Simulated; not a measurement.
**BeNi: course of a relaxation**

The calculation used DFT PBE, scalar-relativistic, plane waves, PAW. Run with 420 eV cutoff, 16×16×16 k-mesh, Gaussian smearing of 0.10 eV, no spin polarisation.

What was changed: relaxed at 12 GPa.

Other phases may be more stable at this pressure.

Input:

```yaml
crystal:
  lattice:
    - [2.5601500523, 0.0, 0.0]
    - [0.0, 2.5601500523, 0.0]
    - [0.0, 0.0, 2.5601500523]
  atoms:
    - { symbol: Be, position: [0.0, 0.0, 0.0] }
    - { symbol: Ni, position: [0.5, 0.5, 0.5] }
basis:
  ecutwfc: 420
kpoints:
  mp_grid: { grid: [16, 16, 16] }
hamiltonian:
  xc: pbe
scf:
  occupations: { method: gaussian, width: 0.1 }
output:
  forces: true
  stress: true
  eigenvalues: true
relax:
  adjacent_minimum: "off"
  f_tol: 0.008
  max_steps: 50
  cell: { stress_tol: 0.08, p_target: 12.0 }
```

F is the free energy. Steps run on the plane waves of an earlier cell, but the last one, and at times one on the way, on a freshly chosen basis, so a repeated geometry can differ a little in energy. The relaxation lowers the enthalpy F + PV at the target pressure, so F itself can rise.

Steps:

```json
{"step": "1", "F − F(1) (eV)": "0.0000", "largest force component (eV/Å)": "0.000", "V (Å³/atom)": "8.390", "P (GPa)": "12.25"}
{"step": "2", "F − F(1) (eV)": "-0.0007", "largest force component (eV/Å)": "0.000", "V (Å³/atom)": "8.395", "P (GPa)": "12.13"}
{"step": "3", "F − F(1) (eV)": "-0.0014", "largest force component (eV/Å)": "0.000", "V (Å³/atom)": "8.399", "P (GPa)": "12.00"}
{"step": "4", "F − F(1) (eV)": "-0.0014", "largest force component (eV/Å)": "0.000", "V (Å³/atom)": "8.399", "P (GPa)": "12.00"}
```

Relaxed structure:

```yaml
crystal:
  lattice:
    - [2.56107, 0.00000, 0.00000]
    - [0.00000, 2.56107, 0.00000]
    - [0.00000, 0.00000, 2.56107]
  atoms:
    - { symbol: Be, position: [0.00000, 0.00000, 0.00000] }
    - { symbol: Ni, position: [0.50000, 0.50000, 0.50000] }
```

Symmetry: Pm-3m, No. 221, cubic system. The conventional cell has a = 2.561 Å, b = 2.561 Å, c = 2.561 Å, α = 90.00°, β = 90.00°, γ = 90.00°. Be (site symmetry m-3m) is surrounded by 8 Ni at 2.22 Å. Around Ni (site symmetry m-3m) lie 8 Be at 2.22 Å.

The run converged. The run took roughly 13 core-seconds.